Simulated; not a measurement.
**The Ga–Sb system**

These are results of DFT PBE, scalar-relativistic, plane waves, PAW, not measurements. All cells share a 420 eV cutoff and Γ-centred k meshes spaced at most about 0.3 Å⁻¹ (about 0.25 or finer for metals, 2π included). No spin polarisation.

Formation energies are uncorrected and refer to the elements' standard structures at the same level.

These are static total energies at zero pressure. Spin–orbit coupling, which can matter for Sb, is left out. The zero gap of GaSb F-43m may come from the functional, which often closes small gaps.

Database cells and invented structures were relaxed alike (other known phases may be missing); the table has the lowest at each composition. The lowest database cells of Ga (-0.001) and Sb (-0.002) lie slightly below the reference, and the hull starts from those values.

| phase | lowest structure | reached from | V (Å³/atom) | ΔE_f (eV/atom) | above hull (eV/atom) | gap on mesh (eV) |
| --- | --- | --- | --- | --- | --- | --- |
| Ga2Sb | Cmcm (No. 63) | random cell with space group Ama2 | 24.6 | 0.086 | 0.197 | 0.00 |
| GaSb | F-43m (No. 216) | a cell as deposited in COD | 30.0 | -0.166 | 0.000 | 0.00 |
| Ga2Sb3 | Pn-3m (No. 224) | Mg3P2 type (Pn-3m) | 30.9 | 0.215 | 0.348 | 0.00 |
| GaSb2 | P6/mmm (No. 191) | HfB2 type (P6/mmm) | 26.4 | 0.128 | 0.239 | 0.00 |
| GaSb3 | P6_3/mmc (No. 194) | anti-Na3As type (P6_3/mmc) | 28.4 | 0.143 | 0.227 | 0.00 |

On the hull of the phases computed: GaSb.

Ga2Sb in this cell would release 197 meV/atom by parting into 33.3 % Ga + 66.7 % GaSb (shares of atoms). GaSb3 in this cell would release 227 meV/atom by parting into 50.0 % Sb + 50.0 % GaSb (shares of atoms). GaSb2 in this cell would release 239 meV/atom by parting into 33.3 % Sb + 66.7 % GaSb (shares of atoms). Some structure types and database cells were kept out of the candidates from the start, so a known form may be missing.
